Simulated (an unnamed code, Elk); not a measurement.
**Do Elk and the unnamed code agree on Zr (P6_3/mmc)?**

```yaml
crystal:
  lattice:
    - [3.23200, 0.00000, 0.00000]
    - [-1.61600, 2.79899, 0.00000]
    - [0.00000, 0.00000, 5.14700]
  atoms:
    - { symbol: Zr, position: [0.33333, 0.66667, 0.25000] }
    - { symbol: Zr, position: [0.66667, 0.33333, 0.75000] }
```

Cell and positions are as listed in the database, not relaxed. Both programs use LDA, scalar-relativistic bands, a 10×10×6 mesh for the density and a 16×16×12 mesh for the levels. Elk 11.2.3 with local patches: APW+lo, RKmax 7.5, extra and conduction local orbitals on the fine mesh. The unnamed code: LAPW with a basis error target of 1 meV/atom.

How do the interband spectra along x compare, as means of ε₂ over windows of 3 eV (independent particles; Gaussian lines of σ = 0.15 eV in the unnamed code, Lorentzian lines of half width 0.11 eV in Elk)?

```
window (eV)   Elk  unnamed  unnamed/Elk
     3 to 6  8.81    8.70        0.99
     6 to 9  2.64    2.54        0.96
    9 to 12  2.03    2.05        1.01
   12 to 15  0.94    0.93        0.98
   15 to 18  0.40    0.37        0.95
```

Lorentzian tails move some weight between windows, most of all next to a gap or a strong peak.

And the Drude plasma energy along x?

Elk's sum at the mesh points (smearing 0.11 eV) gives 4.13 eV, the unnamed code's at the mesh points (smearing 0.027 eV) 3.46 eV, and a sum over the unnamed code's slopes with each state quadratic over its cell 4.03 eV. Sums at mesh points hang on mesh and smearing, so their spread is mostly sampling and not basis.

Keep in mind: these sums move with the mesh, by several per cent and more for small sheets.

Wall time of the runs with 2 atoms in the input: LDA band structure in the unnamed code, 80 s on one thread of Intel Xeon Platinum 8375C (Ice Lake). The hosts were shared, so the times are rough. The unnamed code was a development build.
